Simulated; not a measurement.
# CdSe: the cost of one run

Method: DFT r²SCAN, scalar-relativistic.

1 further run of the same task is left out (it didn't finish).

**1. The system as given**

It takes space group P6_3mc (No. 186, hexagonal). Conventional cell: a = 4.346 Å, b = 4.346 Å, c = 7.090 Å, α = 90.00°, β = 90.00°, γ = 120.00°. Around Cd (site symmetry 3m) lie 4 Se at 2.66 to 2.67 Å. Se (site symmetry 3m) is surrounded by 4 Cd at 2.66 to 2.67 Å.

As a file:

```xyz
4
Lattice="4.3461 0.0000 0.0000 -2.1730 3.7638 0.0000 0.0000 0.0000 7.0898" Properties=species:S:1:pos:R:3 pbc="T T T"
Cd    2.1730    1.2546    3.5446
Cd    0.0000    2.5092    7.0895
Se    2.1730    1.2546    6.2100
Se    0.0000    2.5092    2.6651
```

The cell is one relaxed in the Materials Project, used as it stands.

Atoms are numbered in the order of the input: Cd1, Cd2, Se3, Se4.

**2. Full-potential LAPW**

input.yaml reads:

```yaml
crystal:
  lattice:
    - [4.3460853832, 0.0, 0.0]
    - [-2.1730426916, 3.7638203488, 0.0]
    - [0.0, 0.0, 7.08983988]
  atoms:
    - { symbol: Cd, position: [0.6666666667, 0.3333333333, 0.49995336] }
    - { symbol: Cd, position: [0.3333333333, 0.6666666667, 0.99995336] }
    - { symbol: Se, position: [0.6666666667, 0.3333333333, 0.87590664] }
    - { symbol: Se, position: [0.3333333333, 0.6666666667, 0.37590664] }
kpoints:
  mp_grid: { grid: [8, 8, 5] }
  band_path:
    path:
      - [0.0, 0.0, 0.0]
      - [0.5, 0.0, 0.0]
      - [0.3333333333, 0.3333333333, 0.0]
      - [0.0, 0.0, 0.0]
      - [0.0, 0.0, 0.5]
      - [0.5, 0.0, 0.5]
      - [0.3333333333, 0.3333333333, 0.5]
      - [0.0, 0.0, 0.5]
      - [0.5, 0.0, 0.5]
    npoints: 14
scf:
  occupations: { method: fermi_dirac, width: 0.01 }
hamiltonian:
  xc: r2scan
  pseudopotentials: { kind: all_electron, lapw: { basis_error: 0.001 } }
output:
  forces: true
  stress: true
  eigenvalues: true
  populations: true
  dos: { projected: true, de: 0.2, e_range: [-14, 8] }
```

Started as:

```sh
dft run input.yaml --threads 1 --pin off --max-ram 4096MiB --backend cpu --events-out ev --progress --plain --runs-dir out
```

**Question.** How long does this run take on 1 thread of Intel Xeon 6975P-C (Granite Rapids), shared host?

About 80 s.
